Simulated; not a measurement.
Relax this structure to zero stress and force, keeping its symmetry:

```
Hf Ti B
1.0
     3.08361    0.00000    0.00000
    -1.54181    2.67049    0.00000
     0.00000    0.00000    6.70562
Hf Ti B
1 1 4
Direct
  0.00000 0.00000 0.00000
  0.00000 0.00000 0.50000
  0.33333 0.66667 0.73775
  0.33333 0.66667 0.26225
  0.66667 0.33333 0.73775
  0.66667 0.33333 0.26225
```

The calculation used DFT PBE, scalar-relativistic, plane waves, PAW.

Cutoff 420 eV; k points 15×15×6 on the computed 6-atom cell (Γ-centred); Gaussian smearing, width 0.10 eV; no spin polarisation.

**Question.** What does it relax to?

**Answer.** The volume increases by 0.06 Å³/atom to 9.26 Å³/atom, and the energy falls by 0.4 meV/atom. Final structure:
Space group P6/mmm (No. 191). a = 3.091 Å, b = 3.091 Å, c = 6.715 Å, α = 90.00°, β = 90.00°, γ = 120.00°
```
atom site symmetry x y z
  Hf    1a     6/mmm  0.0000  0.0000  0.0000
  Ti    1b     6/mmm  0.0000  0.0000  0.5000
   B    4h       3m.  0.3333  0.6667  0.7372
```

Spin–orbit coupling is left out, which can shift energies with elements as heavy as these.

Cost: a run of the PBE cell relaxation behind this (6 atoms in its input) took 44 s of wall time on one thread of Arm Neoverse V2. Launch command: `dft run input.yaml --threads 1 --pin off --max-ram 2560MiB --backend cpu --events-out ev --progress --plain --runs-dir out`. The host was shared, so the time is rough. The program was a development build.
